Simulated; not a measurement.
An input for a plane-wave PAW code:

```yaml
crystal:
  lattice:
    - [0.0, 2.7938443595, 2.7938443595]
    - [2.7938443595, 0.0, 2.7938443595]
    - [2.7938443595, 2.7938443595, 0.0]
  atoms:
    - { symbol: P, position: [0.0, 0.0, 0.0] }
    - { symbol: Ir, position: [0.25, 0.25, 0.25] }
    - { symbol: Ir, position: [0.75, 0.75, 0.75] }
basis:
  ecutwfc: 420
  ecutrho_ratio: 4
kpoints:
  mp_grid: { grid: [6, 6, 6] }
hamiltonian:
  xc: pbe
scf:
  occupations: { method: gaussian, width: 0.05 }
output:
  forces: true
  stress: true
  eigenvalues: true
```

Launched as:
```sh
dft run input.yaml --threads 4 --pin off --max-ram 7168MiB --backend cpu --events-out ev --progress --plain --runs-dir out
```

The chain of runs began from a cell as deposited in COD, expanded in volume.

**Question.** Before reading the output: what should come out?

**Answer.** Pressure 0.0 GPa, gap on the mesh zero (metallic) (PBE, scalar-relativistic).

**Question.** About how long does the run take on 4 threads of AMD EPYC 9R45 96-Core Processor (Zen 5) (shared host), and how much memory does it need?

**Answer.** About 0.2 s, with a peak of 0.37 GiB.

What the program printed, in part:

```
Pseudopotentials: kind: paw
Pseudopotential: P, paw, valence charge 5, recommended cutoff 420 eV (normal), P.paw
Pseudopotential: Ir, paw, valence charge 17, recommended cutoff 420 eV (normal), Ir.paw
Crystal: 3 atoms, lattice volume = 43.615 Å³
Basis set: ecut = 420 eV, 869 PW (Γ), exchange–correlation on 54×54×54 points (8 copies of the dense FFT grid, shifted against one another)
Bands: 24, of which v1, the nominal top of the filled ones, is band 20 counted from 1 (19 counted from 0)
Symmetry: 48 space group operations
Space group: Fm-3m (ITA 225), of the structure as read, at distance tolerance 3.5e-5 Å
k-points: 16 of 216
Initial density: superposition of atomic densities (neutral atoms: chi_scale 0, normalization atom), corrected by the library's trained network
Initial wavefunctions: pseudopotential atomic-orbital guess
Functional: x = pbe(κ = 0.804, μ = 0.21951), c = pbe(β = 0.06672)
```

```
SCF iter   1: F=—  HF=-24627.474218 eV  |F-HF|=—  |Δ(HF+E_count)|=         —  Δρ=5.45e-3  dr2=6.29e-3
SCF iter   2: F=—  HF=-24627.474380 eV  |F-HF|=—  |Δ(HF+E_count)|=   1.62e-4  Δρ=2.28e-3  dr2=5.03e-4
SCF iter   3: F=—  HF=-24627.474660 eV  |F-HF|=—  |Δ(HF+E_count)|=   2.80e-4  Δρ=6.02e-4  dr2=4.11e-5
SCF iter   4: F=—  HF=-24627.474698 eV  |F-HF|=—  |Δ(HF+E_count)|=   3.78e-5  Δρ=5.62e-5  dr2=4.36e-7
SCF iter   5: F=-24627.474698 eV  HF=-24627.474698 eV  |F-HF|=2.07e-9  |Δ(HF+E_count)|=   7.42e-7  Δρ=8.35e-6  dr2=2.01e-8
SCF iter   6: F=-24627.474698 eV  HF=-24627.474698 eV  |F-HF|=6.98e-10  |Δ(HF+E_count)|=   5.48e-9  Δρ=1.85e-6  dr2=1.14e-9
```

```
SCF 1 converged in 6 iterations: F = -24627.474698 eV  dr2 = 1.14e-9
SCF converged after 6 iterations
Free energy (F): -24627.474698 eV
E sigma→0 (E₀):  -24627.473163 eV
Entropy (-TS):   -0.003071 eV (-1.024 meV/atom)
Fermi energy:    20.155683 eV
--- Per-component energies (eV) ---
  E_band       = -281.653997
  E_kinetic    = 1327.901658
  E_local      = -2930.501941  (includes V_loc(G=0)·N_el)
  E_nonlocal   = 177.016893
  E_hartree    = 1140.957450
  E_xc         = -600.672561
  E_vxc        = -665.345096  (∫ρ·V_xc dr)
  E_paw        = -19016.935316  (= ΣΔE_a)
  E_vpaw       = -472.642133  (= ΣTr[D̂ρ^β])
  E_aug_tail   = 0.000135  (compensation charges beyond the density's cutoff)
  E_ewald      = -4725.237945
  E_smearing   = -0.003071  (= −TS)
--- Forces (eV/Å), atoms counted from 1 ---
  atom   1  P      0.00000000     0.00000000     0.00000000
  atom   2  Ir     0.00000000     0.00000000     0.00000000
  atom   3  Ir     0.00000000     0.00000000     0.00000000
--- Stress (GPa, compression-positive) ---
       -0.019409       0.000000       0.000000
        0.000000      -0.019409       0.000000
        0.000000       0.000000      -0.019409
  P = ⅓ Tr σ = -0.0194 GPa (-0.194 kbar)
```

No spin–orbit coupling, a notable omission for heavy elements. The cell is a metal with an odd number of electrons, and spin polarisation wasn't tried. The k-mesh is coarse, so small energy differences aren't converged.
